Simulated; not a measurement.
**Run record: MgO**

We look at MgO: an experimental structure (space group Fm-3m), with 2 atoms per cell. The computed pressure is over 10 GPa in size, so the cell is far from the computed equilibrium volume. Source: COD entry 9006476, which need not be the ambient phase.

These are results of DFT, r2SCAN, PAW, plane waves, scalar-relativistic in a development build ahead of 0.2.0, not measurements.

Input file:

```yaml
crystal:
  lattice:
    - [0.0, 2.1921, 2.1921]
    - [2.1921, 0.0, 2.1921]
    - [2.1921, 2.1921, 0.0]
  atoms:
    - { symbol: Mg, position: [0.0, 0.0, 0.0] }
    - { symbol: O, position: [0.5, 0.5, 0.5] }
hamiltonian:
  xc: r2scan
  pseudopotentials: { kind: paw }
basis:
  ecutwfc: 500
kpoints:
  mp_grid: { grid: [9, 9, 9] }
scf:
  occupations: { method: fermi_dirac, width: 0.02 }
  lower_state_search: "off"
  convergence: { dr2_threshold: "1e-3 eV" }
output:
  forces: true
  stress: true
```

Launched as:
```sh
dft run input.yaml --threads 2 --pin off --max-ram 5120MiB --backend cpu --events-out ev --progress --plain --runs-dir out
```

Program output, abridged:

```
Warning: scf.convergence.dr2_threshold = 1e-3 eV is looser than this run's default, which is 1e-7 eV or tighter. The error in the forces grows as the threshold's square root, so leave the key out unless less accurate forces are enough
Warning: output.stress: scf.convergence.dr2_threshold = 1e-3 eV is looser than the 2e-10 eV advised for a printed stress (1e-10 eV for each atom of the cell: 2). [...]
Pseudopotentials: kind: paw
Pseudopotential: Mg, paw, valence charge 10, recommended cutoff 500 eV (meta_gga), Mg.paw
Pseudopotential: O, paw, valence charge 6, recommended cutoff 500 eV (meta_gga), O.paw
Functional definition: r2SCAN
Crystal: 2 atoms, lattice volume = 21.067 Å³
Basis set: ecut = 500 eV, 531 PW (Γ), exchange–correlation on 96×96×96 points (64 copies of the dense FFT grid, shifted against one another)
Bands: 12, of which v1, the nominal top of the filled ones, is band 8 counted from 1 (7 counted from 0)
Symmetry: 48 space group operations
Space group: Fm-3m (ITA 225), of the structure as read, at distance tolerance 2.8e-5 Å
k-points: 35 of 729
Non-local potential: Mg, projectors of the file, l = 0: 3, l = 1: 2, l = 2: 1
Non-local potential: O, projectors of the file, l = 0: 2, l = 1: 2, l = 2: 1
PAW frozen core: Mg, regenerated for the run's functional (the file was generated under x = pbe(κ = 0.804, μ = 0.2195149727645171), c = pbe(β = 0.06672455060314922))
PAW frozen core: O, regenerated for the run's functional (the file was generated under x = pbe(κ = 0.804, μ = 0.2195149727645171), c = pbe(β = 0.06672455060314922))
Initial density: superposition of atomic densities (neutral atoms: chi_scale 0, normalization atom), corrected by the library's trained network
Initial wavefunctions: pseudopotential atomic-orbital guess
Functional: x = r2scan, c = r2scan; τ floored in thin density (d = 2e-4 eV/Å³)
SCF iter   1: F=-2498.187246 eV  HF=-2498.127432 eV  |F-HF|=5.98e-2  |Δ(HF+E_count)|=         —  Δρ=1.03e-2  dr2=1.54e-2  dr2_τ=5.49e-2  ethr=1.77e-3  ⟨swp⟩=6.0  Hψ=2500  notcnv=0
preconditioner: auto → none  [insulator: Δε(μ)=4.467 eV  Ē_g=18.639 eV  σ=0.020 eV  W_gap=1.00  n_scr=8 (ndim 8)  ℏωp=22.9 eV  f_vac=0.000  D(μ)=0.00/eV (n_scr^D=0)  ε∞_Penn≈2.5]
SCF iter   2: F=-2498.194917 eV  HF=-2498.195119 eV  |F-HF|=2.02e-4  |Δ(HF+E_count)|=   6.77e-2  Δρ=5.21e-3  dr2=1.88e-3  dr2_τ=4.97e-4  ethr=9.62e-5  ⟨swp⟩=2.9  Hψ=1146  notcnv=0
iter 3 did not close the SCF: its close was put off for the readings that it lacked (scf_convergence_deferred on its scf_iter line)
SCF iter   3: F=-2498.195017 eV  HF=-2498.195208 eV  |F-HF|=1.91e-4  |Δ(HF+E_count)|=   8.84e-5  Δρ=1.48e-3  dr2=4.45e-4  dr2_τ=4.87e-5  ethr=1.17e-5  ⟨swp⟩=2.9  Hψ=828  notcnv=0
iter 4 did not close the SCF: its close was put off for the readings that it lacked (scf_convergence_deferred on its scf_iter line)
SCF iter   4: F=-2498.195107 eV  HF=-2498.195144 eV  |F-HF|=3.69e-5  |Δ(HF+E_count)|=   6.35e-5  Δρ=6.25e-4  dr2=4.80e-5  dr2_τ=7.00e-6  ethr=2.78e-6  ⟨swp⟩=2.0  Hψ=599  notcnv=0
iter 5 did not close the SCF: its close was put off for the readings that it lacked (scf_convergence_deferred on its scf_iter line)
SCF iter   5: F=-2498.195132 eV  HF=-2498.195132 eV  |F-HF|=3.86e-8  |Δ(HF+E_count)|=   1.20e-5  Δρ=6.28e-5  dr2=3.56e-7  dr2_τ=6.30e-8  ethr=3.00e-7  ⟨swp⟩=2.1  Hψ=516  notcnv=0
SCF iter   6: F=-2498.195133 eV  HF=-2498.195133 eV  |F-HF|=5.28e-11  |Δ(HF+E_count)|=   1.86e-7  Δρ=7.38e-6  dr2=2.68e-9  dr2_τ=1.19e-9  ethr=2.23e-9  ⟨swp⟩=1.0  Hψ=1119  notcnv=0
SCF 1 converged in 6 iterations: F = -2498.195133 eV  dr2 = 2.68e-9
  greatest PAW one-centre occupation: 1.000 electrons in one spin orbital (limit 2), on the Mg atom at site 0 (counted from 0), in its partial waves of l = 0
SCF converged after 6 iterations
Free energy (F): -2498.195133 eV
Harris-Foulkes:  -2498.195133 eV  (|F-HF|=5.28e-11)
Internal energy: -2498.195133 eV  (E = F + TS)
E sigma→0 (E₀):  -2498.195133 eV
Fermi energy:    8.601666 eV
--- Per-component energies (eV) ---
  E_band       = -336.220366
  E_kinetic    = 253.242737
  E_local      = -1679.732569  (includes V_loc(G=0)·N_el)
  E_nonlocal   = 142.346819
  E_hartree    = 583.034757
  E_xc         = -102.109973
  E_vxc        = -147.572283  (∫ρ·V_xc dr)
  E_paw        = -456.177816  (= ΣΔE_a)
  E_vpaw       = -80.289812  (= ΣTr[D̂ρ^β])
  E_aug_tail   = 0.001009  (compensation charges beyond the density's cutoff)
  E_vtau       = 9.715208  (kinetic-family band-sum trace: ∫τ·v_τ [+ j·A + Jᵃ·Aᵃ] dr)
  E_ewald      = -1238.741947
  E_core_change = -0.058149  (= ΣΔE_core)
  E_smearing   = -0.000000  (= −TS)
  E_closure    = -0.000000  (closes the sum)
  Σ components = -2498.195133   (vs F -2498.195133, Δ=0.00e0)
--- Forces (eV/Å), atoms counted from 1 ---
  atom   1  Mg    -0.00000000     0.00000000     0.00000000
  atom   2  O      0.00000000    -0.00000000     0.00000000
  max |Σ_I F_I| component: 1.30e-29 eV/Å
--- Stress (GPa, compression-positive) ---
      -16.211651      -0.000000       0.000000
       -0.000000     -16.211651       0.000000
       -0.000000      -0.000000     -16.211651
  P = ⅓ Tr σ = -16.2117 GPa (-162.117 kbar)
```

Gaps of semilocal functionals run low against measured ones.

One setting is poor on purpose (density-residual threshold 1e-3 eV), but does no harm here: the energy is within 1 meV/atom of the default run's.

The run took 0.46 s on 2 threads of AMD EPYC 9R45 96-Core Processor (Zen 5), on a shared host, peak memory 0.39 GiB.
